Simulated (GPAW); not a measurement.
**NaI: equation of state with r2SCAN+D3(BJ)**

Crystal: NaI.

```
I Na
1.0
     4.57696    0.00000    0.00000
     2.28848    3.96376    0.00000
     2.28848    1.32125    3.73707
I Na
1 1
Direct
  0.50000 0.50000 0.50000
  0.00000 0.00000 0.00000
```

* Program: GPAW 26.7.0
* Task: equation of state
* Functional: r2SCAN
* Dispersion: D3(BJ)
* Potentials or basis: GPAW PAW data sets (gpaw-data 1.2.1)
* Cutoff: 800 eV
* Basis: pw
* k mesh: 6 × 6 × 6
* Occupations: fermi-dirac, width 0.05 eV
* Spin: no spin polarisation

```json
{
 "Equilibrium volume": "32.72 Å³/atom (rough: see the caveat)",
 "Bulk modulus": "18.6 GPa (rough)"
}
```

Energy against volume, from the lowest point:
| volume (Å³/atom) | energy (meV/atom) |
| --- | --- |
| 31.865 | 1.32 |
| 32.543 | 0.00 |
| 33.221 | 0.39 |
| 33.899 | 2.29 |
| 34.577 | 5.47 |
| 35.255 | 9.91 |
| 35.933 | 15.41 |

It took 7.2 min on 1 thread of Arm Neoverse V2 (shared host), peak memory 0.76 GiB.

Caveat: the PAW data sets were made with another functional, which shifts forces and pressure a little. Spin-orbit coupling is left out, which matters for the levels of I.
